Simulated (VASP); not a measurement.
Ga15N16 (a cell with a defect):

```
Ga N
1.0
     6.38000    0.00000    0.00000
    -3.19000    5.52524    0.00000
     0.00000    0.00000   10.37800
Ga N
15 16
Cartesian
  1.5950 0.9209 5.1890
  0.0000 3.6835 0.0000
  0.0000 3.6835 5.1890
  4.7850 0.9209 0.0000
  4.7850 0.9209 5.1890
  3.1900 3.6835 0.0000
  3.1900 3.6835 5.1890
  0.0000 1.8417 2.5945
  0.0000 1.8417 7.7835
  -1.5950 4.6044 2.5945
  -1.5950 4.6044 7.7835
  3.1900 1.8417 2.5945
  3.1900 1.8417 7.7835
  1.5950 4.6044 2.5945
  1.5950 4.6044 7.7835
  1.5950 0.9209 1.9459
  1.5950 0.9209 7.1349
  0.0000 3.6835 1.9459
  0.0000 3.6835 7.1349
  4.7850 0.9209 1.9459
  4.7850 0.9209 7.1349
  3.1900 3.6835 1.9459
  3.1900 3.6835 7.1349
  0.0000 1.8417 4.5404
  0.0000 1.8417 9.7294
  -1.5950 4.6044 4.5404
  -1.5950 4.6044 9.7294
  3.1900 1.8417 4.5404
  3.1900 1.8417 9.7294
  1.5950 4.6044 4.5404
  1.5950 4.6044 9.7294
```

Base run:

| Quantity | Value |
| --- | --- |
| Program | VASP 6.6.1 |
| Functional | PBEsol |
| Potentials or basis | VASP PAW PBE potentials, release 64 (Ga_d, N) |
| Cutoff | 450 eV |
| k mesh | 3 × 3 × 2 |
| Occupations | gaussian, width 0.03 eV |
| Spin | collinear spin, ferromagnetic start |
| Starting moments | [0.0, 0.0, 0.0, 0.0, 0.0, 0.0, 0.0, 0.0, 0.0, 0.0, 0.0, 0.0, 0.0, 0.0, 0.0, 0.5, 0.0, 0.0, 0.0, 0.0, 0.0, 0.0, 0.0, 0.0, 0.5, 0.0, 0.5, 0.0, 0.5, 0.0, 0.0] μB |

Its results: band gap on the k mesh 0.15 eV, indirect (least direct gap 0.40 eV); net moment 2.00 μB per cell; site moments Ga -0.00, +0.00; N +0.25, +0.01, -0.00, +0.37, +0.00 μB; largest force 1.437 eV/Å.

Question: The run is repeated on the same cell with these changes: further incar settings from LREAL = Auto; ALGO = All; EDIFF = 1e-05; NBANDS = 162; ISYM = 0; NELECT = 276.0 to LREAL = Auto; ALGO = Normal; EDIFF = 1e-05; NBANDS = 162; NELECT = 276.0. What comes out?

Answer: Band gap on the k mesh none (metal or under the smearing width); net moment 0.35 μB per cell; site moments Ga -0.00, +0.00; N +0.21, -0.00, +0.00, +0.01, -0.01 μB; largest force 1.563 eV/Å.

Caveats: some runs use coarse meshes; the cell is charged against a uniform background, so pressure and absolute levels hang on convention; the PAW data sets were made with another functional, which shifts forces and pressure a little; the cell's inner coordinates are idealised or old, which leaves forces on the atoms.

A k mesh can miss the band edges.

Of two timed runs behind this (PBEsol single point; inputs of 31 atoms), the shorter took 31 min of wall time and the longer 50 min, on one MPI rank of Intel Xeon Platinum 8488C (Sapphire Rapids). Launch command: `mpirun -np 1 vasp_std > vasp.out`. The hosts were shared, so the times are rough.
